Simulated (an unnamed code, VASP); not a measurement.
# One calculation of CuCl, two programs

```
Cu Cl
1.0
     3.85716    0.00000    0.00000
    -1.92858    3.34039    0.00000
     0.00000    0.00000    6.33323
Cu Cl
2 2
Direct
  0.66667 0.33333 0.50000
  0.33333 0.66667 0.00000
  0.66667 0.33333 0.88500
  0.33333 0.66667 0.38500
```

Change from the starting cell: volume scaled by 0.96.

Alike in both runs: task single point; functional PBE; k mesh 8 × 8 × 4; occupations fermi-dirac, width 0.05 eV; no spin polarisation.

```csv
,VASP,unnamed code
version,VASP 6.6.1,unnamed code
potentials or method,"VASP PAW PBE potentials, release 64 (Cu, Cl)",unnamed-code PAW
plane-wave cutoff (eV),520,420
valence electrons in the cell,36,52
```

The unnamed code gave:

| Property | Result |
| --- | --- |
| gap on the k mesh at the Fermi level (eV) | 0.51 |
| least direct gap on the mesh (eV) | 0.51 |
| pressure (GPa) | -0.8 |
| largest component of the traceless stress (GPa) | 0.54 |
| rms of the force components (eV/Å) | 0.046 |

Q: Estimate VASP's values.

A: gap on the k mesh at the Fermi level (eV): 0.51; least direct gap on the mesh (eV): 0.51; pressure (GPa): -0.8; largest component of the traceless stress (GPa): 0.56; rms of the force components (eV/Å): 0.048.

Atom by atom the forces differ by 0.002 eV/Å (rms over components). The functional is the same, so the differences come from potentials, cutoffs and numerics. The two sets of potentials don't hold the same shells in valence.

How long it took:

- unnamed code: 4.7 s of wall time on 2 threads of an Intel Xeon at 2.7 GHz, started by `dft run input.yaml --threads 2 --pin off --max-ram 5120MiB --backend cpu --events-out ev --progress --plain --runs-dir out`.

Each time is that of a single run on a shared host, so it is rough. A time includes anything else that the run computed. The unnamed code was a development build.
